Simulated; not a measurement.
Runs of the program on YbNi2. Symmetry: Fd-3m, No. 227, cubic system. The conventional cell has a = 7.099 Å, b = 7.099 Å, c = 7.099 Å, α = 90.00°, β = 90.00°, γ = 90.00°. Yb (site symmetry -43m) has 12 Ni at 2.94 Å and 4 Yb at 3.07 Å as nearest neighbours. Ni (site symmetry -3m) is surrounded by 6 Ni at 2.51 Å.

| task | spin | cell | target pressure (GPa) | points for each segment of the path | gap on the mesh (eV) | pressure (GPa) | moment (μB) |
| --- | --- | --- | --- | --- | --- | --- | --- |
| relaxation of cell and atoms | collinear, ferromagnetic start | relaxed to 2 GPa | 2 | - | none | 2.0 | 1.20 |
| band structure | non-collinear, ferromagnetic start, SOC | as given | - | 14 | none | -2.8 | 1.09 |
| relaxation of cell and atoms | collinear, ferromagnetic start | relaxed to 10 GPa | 10 | - | none | 10.0 | 1.09 |
| band structure | collinear, ferromagnetic start | as given | - | 14 | none | -2.3 | (b) |
| relaxation of cell and atoms | collinear, ferromagnetic start | relaxed to 5 GPa | 5 | - | none | 5.0 | (a) |
| relaxation of cell and atoms | collinear, ferromagnetic start | relaxed to 20 GPa | 20 | - | none | 20.0 | 0.95 |
| relaxation of cell and atoms | collinear, ferromagnetic start | relaxed to 30 GPa | 30 | - | none | 30.0 | 0.78 |
| relaxation of cell and atoms | collinear, ferromagnetic start | relaxed | 0 | - | none | 0.0 | 1.22 |

Alike in all rows: level r2SCAN; potentials or basis built-in PAW; k mesh 7 × 7 × 7; cutoff (eV) 500; smearing fermi-dirac 0.05 eV.

Q: Fill in the values left out.

A: (a) 1.15; (b) 1.26.

Caveats: the magnetic or orbital state may not be the lowest; without U or exact exchange the f levels are misplaced, which can shift volumes; the PAW data sets come from PBE, with cores solved anew for the run's functional, which leaves a small shift of forces and pressure; spin-orbit coupling is left out, which moves the levels of the heavy elements (some runs); the plane-wave basis is chosen anew once the cell has moved, so the energies of steps on either side of that aren't comparable (some runs).

A k mesh can miss the band edges, and rows without SOC leave out spin-orbit coupling on Yb.

A gap of «none» marks a metal or a gap under the smearing width.

Wall-clock times with 6 atoms in the input, where recorded: r2SCAN band structure, 2.8 min on 2 threads of Arm Neoverse V2; r2SCAN cell relaxation (6 runs), 2.4 to 5.2 min each on 2 threads of Intel Xeon Platinum 8259CL (Skylake/Cascade Lake). Launch command: `dft run input.yaml --threads 2 --pin off --max-ram 5632MiB --backend cpu --events-out ev --progress --plain --runs-dir out`. The times give a sense of scale, and aren't a controlled comparison. The hosts were shared, so the times are rough. The program was a development build.
